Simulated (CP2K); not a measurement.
TaC under changes of volume

One of the cells (10.985 Å³/atom); the others are scaled copies at fixed shape and fractional positions:

```
Ta C
1.0
     3.14380    0.00000    0.00000
     1.57190    2.72261    0.00000
     1.57190    0.90754    2.56690
Ta C
1 1
Direct
  0.00000 0.00000 0.00000
  0.50000 0.50000 0.50000
```

```yaml
Program: CP2K 2026.2
Functional: PBE
Potentials_or_basis: POTENTIAL_UZH Ta GTH-PBE-q13, C GTH-PBE-q4; TZVP-MOLOPT-PBE-GTH basis
Density_cutoff: 6123 eV
k_mesh: 10 × 10 × 10
Occupations: fermi-dirac, width 0.05 eV
Spin: no spin polarisation
```

```csv
volume (Å³/atom),energy over the lowest point (meV/atom),pressure (GPa)
10.326,59.05,26.9
10.546,28.27,18.1
10.766,8.95,10.2
10.985,0.00,3.1
11.205,0.35,-3.4
11.425,?,?
11.645,25.45,-14.5
```

What does the run at 11.425 Å³/atom give?

Energy over the lowest point 9.10 meV/atom; pressure -9.2 GPa.

Worked out: A Birch-Murnaghan fit of order 3 (a polynomial in V^(-2/3)) to the other rows has its minimum at 11.09 Å³/atom with B0 = V·E''(V) = 327 GPa and B' = 4.2. It gives 9.09 meV/atom at 11.425 Å³/atom, against the run's 9.10, and -dE/dV = -9.2 GPa, against -9.2.

Energies are extrapolated to zero smearing.

Caveats: the basis of atomic orbitals isn't converged, which shifts pressures, moduli and gaps.

Run times: 7 timed runs behind this (PBE single point; inputs of 2 atoms) took 94 s to 3.6 min of wall time each (median 2 min), on one thread of Arm Neoverse V1. Launch command: `OMP_NUM_THREADS=1 cp2k.psmp -i tac_eos.inp -o tac_eos.out`. The hosts were shared, so the times are rough.
